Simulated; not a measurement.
HfCo:

```
Hf Co
1.0
     1.58300   -4.69880    0.00000
     1.58300    4.69880    0.00000
     0.00000    0.00000    4.18000
Hf Co
2 2
Direct
  0.14052 0.85948 0.25000
  0.85948 0.14052 0.75000
  0.41517 0.58483 0.25000
  0.58483 0.41517 0.75000
```

The cell comes from a database or a generator and needn't be the stable form of this composition.

Base run:

- Program: an electronic-structure code
- Functional: LDA
- Potentials or basis: built-in PAW
- Cutoff: 420 eV
- Density cutoff: 1680 eV
- k mesh: 7 × 7 × 5
- Occupations: fermi-dirac, width 0.05 eV
- Spin: collinear spin, antiferromagnetic start
- Starting moments: [0.0, 0.0, 2.0, -2.0] μB
- Hubbard terms: Co d U = 4 eV, Hf d U = 4 eV

Its results: band gap on the k mesh none (metal or under the smearing width); pressure 0.0 GPa; net moment 0.00 μB per cell; site moments Hf +0.06, -0.06; Co +0.83, -0.83 μB; largest force 0.125 eV/Å.

Problem. The run is repeated on the same cell with these changes: hubbard terms from Co d U = 4 eV, Hf d U = 4 eV to Co d U = 6 eV, Hf d U = 6 eV. What comes out?

Solution. Band gap on the k mesh none (metal or under the smearing width); pressure 9.9 GPa; net moment -0.40 μB per cell; site moments Hf +0.12, -0.32; Co +1.14, -1.08 μB; largest force 0.431 eV/Å.

Caveats: the magnetic or orbital state may not be the lowest; the PAW data sets come from PBE, with cores solved anew for the run's functional, which leaves a small shift of forces and pressure; the U is typed as a test and isn't derived for this compound.

Not every run made on this cell is shown here.

Timing: of two timed runs behind this (LDA+U single point; inputs of 4 atoms), the shorter took 3.2 min of wall time and the longer 7.7 min, on 2 threads of Arm Neoverse V1. Launch command: `dft run input.yaml --threads 2 --pin off --max-ram 5632MiB --backend cpu --events-out ev --progress --plain --runs-dir out`. The hosts were shared, so the times are rough. The program was a development build.
